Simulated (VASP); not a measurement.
# C (P6_3/mmc) in VASP: settings compared

The runs below take C through single point, relaxation of cell and atoms, with PBE, PBE+D3(BJ).

The COD entry that gives the cell may itself be a prediction, so a difference from it is no test against experiment.

Everything below comes from runs of VASP 6.6.1. Logs are shortened: lines on timing, memory, paths and dates and some standing lists are left out, and cuts for length are marked.

## Step 1: Starting point

The structure is hexagonal, space group P6_3/mmc (No. 194). The conventional cell has a = 2.522 Å, b = 2.522 Å, c = 8.237 Å, α = 90.00°, β = 90.00°, γ = 120.00°. C (site symmetry 3m) is surrounded by 4 C at 1.54 Å. C (site symmetry 3m) is surrounded by 4 C at 1.54 Å.

This is a hexagonal form of diamond, not graphite.

## Step 2: Single point, PBE

INCAR reads:

```
SYSTEM = C
ALGO = Normal
EDIFF = 1E-7
ENCUT = 520
GGA = PE
ISIF = 2
ISMEAR = 0
LASPH = .True.
LCHARG = .True.
LELF = .True.
LREAL = .False.
LVHAR = .True.
LWAVE = .False.
NELM = 80
PREC = Accurate
SIGMA = 0.012
```

KPOINTS reads:

```
k-points
0
Gamma
  12 12 4
  0 0 0
```

POSCAR reads:

```
C
1.0
    2.5221000000      0.0000000000      0.0000000000
   -1.2610500000      2.1842026709      0.0000000000
    0.0000000000      0.0000000000      8.2371000000
C
8
Direct
    0.6666666667      0.3333333333      0.8437500000
    0.3333333333      0.6666666667      0.3437500000
    0.6666666667      0.3333333333      0.6562500000
    0.3333333333      0.6666666667      0.1562500000
    0.0000000000      0.0000000000      0.9062500000
    0.0000000000      0.0000000000      0.4062500000
    0.0000000000      0.0000000000      0.5937500000
    0.0000000000      0.0000000000      0.0937500000
```

Potentials or basis: VASP PAW PBE potentials, release 64 (C).

The run is started by

```console
$ cat potpaw_PBE.64/C/POTCAR > POTCAR
$ mpirun -np 1 vasp_std > vasp.out
```

OUTCAR:

```text
SYSTEM = C
   EDIFF = 1E-7
   ENCUT = 520
   GGA = PE
   ISIF = 2
   ISMEAR = 0
   LASPH = .True.
   LREAL = .False.
   NELM = 80
   PREC = Accurate

 ion  position               nearest neighbor table
   1  0.667  0.333  0.844-   3 1.54   5 1.54   5 1.54   5 1.54
   2  0.333  0.667  0.344-   4 1.54   6 1.54   6 1.54   6 1.54
   3  0.667  0.333  0.656-   1 1.54   7 1.54   7 1.54   7 1.54
   4  0.333  0.667  0.156-   2 1.54   8 1.54   8 1.54   8 1.54
   5  0.000  0.000  0.906-   8 1.54   1 1.54   1 1.54   1 1.54
   6  0.000  0.000  0.406-   7 1.54   2 1.54   2 1.54   2 1.54
   7  0.000  0.000  0.594-   6 1.54   3 1.54   3 1.54   3 1.54
   8  0.000  0.000  0.094-   5 1.54   4 1.54   4 1.54   4 1.54

  LATTYP: Found a hexagonal cell.
 ALAT       =     2.5221000000
 C/A-ratio  =     3.2659688355

  Lattice vectors:

 A1 = (   2.5221000000,   0.0000000000,   0.0000000000)
 A2 = (  -1.2610500000,   2.1842026709,   0.0000000000)
 A3 = (   0.0000000000,   0.0000000000,   8.2371000000)

Analysis of symmetry for initial positions (statically):
=====================================================================
 Subroutine PRICEL returns:
 Original cell was already a primitive cell.

 Routine SETGRP: Setting up the symmetry group for a
 hexagonal supercell.

 Subroutine GETGRP returns: Found 24 space group operations
 (whereof 12 operations were pure point group operations)
 out of a pool of 24 trial point group operations.

The static configuration has the point symmetry D_3d.
 The point group associated with its full space group is D_6h.

Analysis of symmetry for dynamics (positions and initial velocities):
=====================================================================
 Subroutine PRICEL returns:
 Original cell was already a primitive cell.

 Routine SETGRP: Setting up the symmetry group for a
 hexagonal supercell.

 Subroutine GETGRP returns: Found 24 space group operations
 (whereof 12 operations were pure point group operations)
 out of a pool of 24 trial point group operations.

The dynamic configuration has the point symmetry D_3d.
 The point group associated with its full space group is D_6h.

 Subroutine INISYM returns: Found 24 space group operations
 (whereof 12 operations are pure point group operations),
 and found     1 'primitive' translations

----------------------------------------------------------------------------------------

                                     Primitive cell

  volume of cell :      45.3764

  direct lattice vectors                    reciprocal lattice vectors
     2.522100000  0.000000000  0.000000000     0.396494984  0.228916486  0.000000000
    -1.261050000  2.184202671  0.000000000     0.000000000  0.457832972  0.000000000
     0.000000000  0.000000000  8.237100000     0.000000000  0.000000000  0.121401950

  length of vectors
     2.522100000  2.522100000  8.237100000     0.457832972  0.457832972  0.121401950

  position of ions in fractional coordinates (direct lattice)
     0.666666667  0.333333333  0.843750000
     0.333333333  0.666666667  0.343750000
     0.666666667  0.333333333  0.656250000
     0.333333333  0.666666667  0.156250000
     0.000000000  0.000000000  0.906250000
     0.000000000  0.000000000  0.406250000
     0.000000000  0.000000000  0.593750000
     0.000000000  0.000000000  0.093750000

  ion indices of the primitive-cell ions
   primitive index   ion index
                 1           1
                 2           2
                 3           3
                 4           4
                 5           5
                 6           6
                 7           7
                 8           8

----------------------------------------------------------------------------------------

 KPOINTS: k-points

Automatic generation of k-mesh.
 Grid dimensions read from file:
 generate k-points for:   12   12    4

 Generating k-lattice:

  Cartesian coordinates                     Fractional coordinates (reciprocal lattice)
     0.033041249  0.019076374  0.000000000     0.083333333  0.000000000  0.000000000
     0.000000000  0.038152748  0.000000000     0.000000000  0.083333333  0.000000000
     0.000000000  0.000000000  0.030350487     0.000000000  0.000000000  0.250000000

  Length of vectors
     0.038152748  0.038152748  0.030350487

  Shift w.r.t. Gamma in fractional coordinates (k-lattice)
     0.000000000  0.000000000  0.000000000

 Subroutine IBZKPT returns following result:
 ===========================================

 Found     57 irreducible k-points:

 Following reciprocal coordinates:
            Coordinates               Weight
  0.000000  0.000000  0.000000      1.000000
  0.083333  0.000000  0.000000      6.000000
  0.166667  0.000000  0.000000      6.000000
  0.250000  0.000000  0.000000      6.000000
  0.333333  0.000000  0.000000      6.000000
  0.416667  0.000000  0.000000      6.000000
[... 16 lines left out ...]
  0.250000  0.000000  0.250000     12.000000
  0.333333  0.000000  0.250000     12.000000
 [... further k-points ...]
   k-points           NKPTS =     57   k-points in BZ     NKDIM =     57   number of bands    NBANDS=     21
   number of dos      NEDOS =    301   number of ions     NIONS =      8
   total plane-waves  NPLWV =  25600
   dimension x,y,z NGX =    20 NGY =   20 NGZ =   64
   dimension x,y,z NGXF=    40 NGYF=   40 NGZF=  128
   ions per type =               8
   NGX,Y,Z   is equivalent  to a cutoff of  13.18, 13.18, 12.92 a.u.
   NGXF,Y,Z  is equivalent  to a cutoff of  26.37, 26.37, 25.83 a.u.
 SYSTEM =  C
   PREC   = accura    normal or accurate (medium, high low for compatibility)
   ISTART =      0    job   : 0-new  1-cont  2-samecut
   ICHARG =      2    charge: 1-file 2-atom 10-const
   ISPIN  =      1    spin polarized calculation?
   LNONCOLLINEAR =      F non collinear calculations
   LSORBIT =      F    spin-orbit coupling
   LASPH  =      T    aspherical Exc in radial PAW
   ENCUT  =  520.0 eV  38.22 Ry    6.18 a.u.   4.69  4.69 15.32*2*pi/ulx,y,z
   NELM   =     80;   NELMIN=  2; NELMDL= -5     # of ELM steps
   EDIFF  = 0.1E-06   stopping-criterion for ELM
   LREAL  =      F    real-space projection
   EDIFFG = 0.1E-05   stopping-criterion for IOM
   NSW    =      0    number of steps for IOM
   IBRION =     -1    ionic relax: 0-MD 1-quasi-New 2-CG
   NFREE  =      0    steps in history (QN), initial steepest desc. (CG)
   ISIF   =      2    stress and relaxation
   ISYM   =      2    0-nonsym 1-usesym 2-fastsym
   POTIM  = 0.5000    time-step for ionic-motion
   TEBEG  =    0.0;   TEEND  =   0.0 temperature during run
   PSTRESS=    0.0 pullay stress
   NELECT =      32.0000    total number of electrons
   NUPDOWN=      -1.0000    fix difference up-down
   EMIN   =  10.00;   EMAX   =-10.00  energy-range for DOS
   EFERMI =   0.00;   METHOD = LEGACY
   ISMEAR =     0;   SIGMA  =   0.01  broadening in eV -4-tet -1-fermi 0-gaus
   EFERMI_NEDOS =   21; number of points for ismear=-14 and -15
   IALGO  =     38    algorithm
   IMIX   =      4    mixing-type and parameters
     AMIX     =   0.40;   BMIX     =  1.00
     AMIX_MAG =   1.60;   BMIX_MAG =  1.00
  volume/ion in A,a.u.               =       5.67        38.28
  Fermi-wavevector in a.u.,A,eV,Ry     =   1.457186  2.753682 28.890486  2.123391
  Thomas-Fermi vector in A             =   2.574017
   LORBIT       =      0    0 simple, 1 ext, 2 COOP (PROOUT), +10 PAW based schemes
   GGA     = PE    functional components
   LHFCALC =     F    Hartree Fock is set to
   AEXX    =    0.0000 exact exchange contribution
   IVDW    =     0    specifies the selected vdW correction
   LEPSILON=     F    determine dielectric tensor
   LRPA    =     F    only Hartree local field effects (RPA)
 non-spin polarized calculation
 Gauss-broadening in eV      SIGMA  =   0.01
  energy-cutoff  :      520.00
  volume of cell :       45.38
 maximum number of plane-waves:      1242
 NGX is ok and might be reduce to    20
   NGX =  9   NGY =  9   NGZ = 31

 number of electron      31.9999995 magnetization

 Free energy of the ion-electron system (eV)
  ---------------------------------------------------
  ext. energy  EPLUGINS =         0.00000000
  ---------------------------------------------------
  free energy    TOTEN  =       -72.64805501 eV

  energy without entropy =      -72.64805501  energy(sigma->0) =      -72.64805501

 E-fermi :   9.9771     XC(G=0): -13.2480

 val. band max:        9.8674619362   @ k =   0.0000   0.0000   0.0000
 cond. band min:      14.2800515935   @ k =   0.4167   0.0000   0.0000
 fundamental gap:      4.4125896573
 Fermi energy:         9.9771318922

 k-point     1 :       0.0000    0.0000    0.0000
  band No.  band energies     occupation
      1     -11.7606      2.00000
      2     -10.0661      2.00000
      3     -10.0158      2.00000
      4      -5.9494      2.00000
      5      -3.6617      2.00000
      6       3.1290      2.00000
[... 13 lines left out ...]
     20      16.8644      0.00000
     21      16.8917      0.00000

 k-point     2 :       0.0833    0.0000    0.0000
  band No.  band energies     occupation
      1     -11.5899      2.00000
      2      -9.8989      2.00000
      3      -9.8477      2.00000
      4      -5.7972      2.00000
      5      -3.5050      2.00000
      6       3.2081      2.00000
[... 13 lines left out ...]
     20      16.7960      0.00000
     21      17.4281      0.00000
[... 487 lines left out ...]
      5      -1.4744      2.00000
      6       1.4682      2.00000
[... 13 lines left out ...]
     20      17.5234      0.00000
     21      17.5994      0.00000

 k-point    24 :       0.3333    0.0000    0.2500
  band No.  band energies     occupation
      1      -8.9730      2.00000
      2      -8.1385      2.00000
      3      -6.5123      2.00000
      4      -4.3107      2.00000
      5      -1.3714      2.00000
      6      -0.3643      2.00000
[... 13 lines left out ...]
     20      17.4189      0.00000
     21      17.9307      0.00000

 [... further k-points ...]

------------------------ aborting loop because EDIFF is reached ----------------------------------------

  FORCE on cell =-STRESS in cart. coord.  units (eV):
  Direction    XX          YY          ZZ          XY          YZ          ZX
  --------------------------------------------------------------------------------------
  -------------------------------------------------------------------------------------
  Total       -0.3315026     -0.3315026      3.1523882      0.0000000      0.0000000      0.0000000
  in kB      -11.7049060    -11.7049060    111.3065433      0.0000000      0.0000000      0.0000000
  external PRESSURE =      29.2989104 kB  Pullay stress =       0.0000000 kB

 VOLUME and BASIS-vectors are now :
 -----------------------------------------------------------------------------
  energy-cutoff  :      520.00
  volume of cell :       45.38
      direct lattice vectors                 reciprocal lattice vectors
     2.522100000  0.000000000  0.000000000     0.396494984  0.228916486  0.000000000
    -1.261050000  2.184202671  0.000000000     0.000000000  0.457832972  0.000000000
     0.000000000  0.000000000  8.237100000     0.000000000  0.000000000  0.121401950

 POSITION                                       TOTAL-FORCE (eV/Angst)
 -----------------------------------------------------------------------------------
      1.26105      0.72807      6.95005        -0.000000     -0.000000      0.319619
     -0.00000      1.45614      2.83150         0.000000     -0.000000      0.319619
      1.26105      0.72807      5.40560         0.000000      0.000000     -0.319619
     -0.00000      1.45614      1.28705         0.000000      0.000000     -0.319619
      0.00000      0.00000      7.46487        -0.000000     -0.000000      0.328700
      0.00000      0.00000      3.34632        -0.000000      0.000000      0.328700
      0.00000      0.00000      4.89078        -0.000000     -0.000000     -0.328700
      0.00000      0.00000      0.77223         0.000000      0.000000     -0.328700
 -----------------------------------------------------------------------------------
    total drift:                               -0.000000      0.000000      0.000000

  FREE ENERGIE OF THE ION-ELECTRON SYSTEM (eV)
  ---------------------------------------------------
  free  energy   TOTEN  =       -72.6480550082 eV

  energy  without entropy=      -72.6480550082  energy(sigma->0) =      -72.64805501
```

It took 26 s on 1 thread of Intel Xeon Platinum 8559C (Emerald Rapids), shared host; peak memory 0.17 GiB.

Results:

* Free energy: -72.6481 eV
* Pressure: 2.9 GPa
* Largest force: 0.329 eV/Å
* Band gap on the k mesh: 4.41 eV, indirect (least direct gap 5.18 eV)

Forces in eV/Å, atoms in the order of the input:
```
C    0.000  0.000  0.320
C    0.000  0.000  0.320
C    0.000  0.000 -0.320
C    0.000  0.000 -0.320
C    0.000  0.000  0.329
C    0.000  0.000  0.329
C    0.000  0.000 -0.329
C    0.000  0.000 -0.329
```

## Step 3: Relaxation of cell and atoms, PBE+D3(BJ)

INCAR reads:

```
SYSTEM = C
PREC     = Accurate       ! precision mode
ENCUT    = 600            ! plane-wave cutoff, eV
EDIFF    = 1E-6           ! SCF threshold, eV
ISMEAR   = 0              ! smearing method
SIGMA    = 0.02           ! smearing width, eV
LREAL    = .FALSE.        ! projectors in reciprocal space
LASPH    = .TRUE.         ! aspherical terms in the spheres
NELM     = 100            ! most SCF steps
ALGO     = Normal         ! electronic algorithm
ISIF     = 3              ! what is computed and relaxed
LWAVE    = .FALSE.        ! write WAVECAR
LCHARG   = .FALSE.        ! write CHGCAR
GGA      = PE             ! functional
IVDW     = 12             ! dispersion correction
IBRION   = 2              ! ionic algorithm
NSW      = 60             ! ionic steps
EDIFFG   = -0.005         ! ionic threshold
KPAR     = 4
```

KPOINTS reads:

```
regular mesh
0
G
  10 10 4
  0 0 0
```

POSCAR is that of step 2.

Potentials or basis: VASP PAW PBE potentials, release 64 (C).

The run is started by

```console
$ cat potpaw_PBE.64/C/POTCAR > POTCAR
$ mpirun -np 4 vasp_std > vasp.out
```

Wall time 78 s (4 MPI ranks of Intel Xeon Platinum 8259CL at 2.50GHz (Skylake/Cascade Lake), shared host); peak memory 0.21 GiB.

It converged, with:

```
Free energy                            : -74.2202 eV
Relaxed volume                         : 5.63 Å³/atom
Relaxed cell                           : a = 2.508 Å, b = 2.508 Å, c = 8.270 Å, α = 90.00°, β = 90.00°, γ = 120.00°
Space group after relaxing (to 0.05 Å) : P6_3/mmc (No. 194)
Energy gained by relaxing              : 2.8 meV/atom
Ionic steps                            : 9
Pressure after relaxing                : 0.0 GPa
Band gap on the k mesh                 : 4.56 eV, indirect (least direct gap 5.32 eV)
Dispersion energy per atom             : -0.193 eV
```

Forces in eV/Å, atoms in the order of the input:
```
C    0.000  0.000 -0.001
C    0.000  0.000 -0.001
C    0.000  0.000  0.001
C    0.000  0.000  0.001
C    0.000  0.000  0.003
C    0.000  0.000  0.003
C    0.000  0.000 -0.003
C    0.000  0.000 -0.003
```

The path:
```tsv
step	energy change (eV)	largest force (eV/Å)	pressure (GPa)	volume (Å³)
1	0.0000	0.3271	-3.14	45.38
2	0.0159	0.4800	4.26	44.64
3	-0.0222	0.0518	-0.19	45.06
4	-0.0222	0.0448	-0.25	45.07
5	-0.0223	0.0619	0.17	45.02
6	-0.0224	0.0099	-0.03	45.04
7	-0.0224	0.0088	-0.04	45.04
8	-0.0224	0.0122	0.04	45.04
9	-0.0224	0.0026	0.00	45.04
```

Final structure:
```
C
1.0
     2.50770    0.00000    0.00000
    -1.25385    2.17173    0.00000
     0.00000    0.00000    8.27038
C
8
Direct
  0.66667 0.33333 0.84444
  0.33333 0.66667 0.34444
  0.66667 0.33333 0.65556
  0.33333 0.66667 0.15556
  0.00000 0.00000 0.90702
  0.00000 0.00000 0.40702
  0.00000 0.00000 0.59298
  0.00000 0.00000 0.09298
```

Levels at points of the mesh, in eV from the valence-band top:
```tsv
k point	band 13	band 14	band 15	band 16	band 17	band 18	band 19	band 20
(0.00, 0.00, 0.00)	-1.74	-0.23	0.00	0.00	5.32	5.32	5.50	7.14
(0.50, 0.00, 0.00)	-4.97	-4.70	-3.71	-2.98	4.63	5.61	6.01	6.05
(0.00, 0.00, 0.50)	-0.66	-0.66	-0.66	-0.66	6.09	6.09	6.09	6.09
(0.50, 0.00, 0.50)	-4.76	-4.76	-3.69	-3.69	4.97	4.97	7.02	7.02
```

(Part 1 of 2 ends here.)
